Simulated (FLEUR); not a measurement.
## MnAu under changes of volume

One of the cells (16.827 Å³/atom); the others are scaled copies at fixed shape and fractional positions:

```
Au Mn
1.0
     3.18872    0.00000    0.00000
     0.00000    3.18872    0.00000
     0.00000    0.00000    3.30986
Au Mn
1 1
Direct
  0.00000 0.00000 0.00000
  0.50000 0.50000 0.50000
```

The cell comes from a database or a generator and needn't be the stable form of this composition.

- Program: FLEUR MaX-R8.1 (later development tree)
- Functional: PBEsol
- Potentials or basis: all-electron
- Basis: FLAPW
- Kmax: 4.14 1/bohr
- k mesh: 8 × 8 × 8
- Occupations: fermi-dirac, width 0.05 eV
- Spin: collinear spin, ferromagnetic start
- Starting moments: [0.0, 4.001] μB

```tsv
volume (Å³/atom)	energy over the lowest point (meV/atom)	moment (μB per cell)
15.818	0.00	3.96
16.154	5.67	4.01
16.491	16.02	4.06
16.827	30.55	4.12
17.164	48.65	4.16
17.500	70.02	4.20
17.837	?	?
```

Q: What does the run at 17.837 Å³/atom give?

A: Energy over the lowest point 94.37 meV/atom; moment 4.24 μB per cell.

Worked out: A Birch-Murnaghan fit of order 3 (a polynomial in V^(-2/3)) to the other rows has its minimum at 15.63 Å³/atom, just outside them, with B0 = V·E''(V) = 126 GPa and B' = 4.8 at fixed shape and positions, which overstates the stiffness. It gives 94.25 meV/atom at 17.837 Å³/atom, against the run's 94.37. A parabola through the other rows of the moment, of slope 0.112 μB per Å³/atom there, extrapolates to 4.24 μB, against the run's 4.24.

Energies are extrapolated to zero smearing.

Time and hardware: 7 timed runs behind this (PBEsol equation of state; inputs of 2 atoms) took 2.3 to 2.6 min of wall time each (median 2.5 min), on one thread of Arm Neoverse V2. Launch command: `inpgen -f crystal.txt -profile fastHighL; fleur_MPI`. The hosts were shared, so the times are rough.
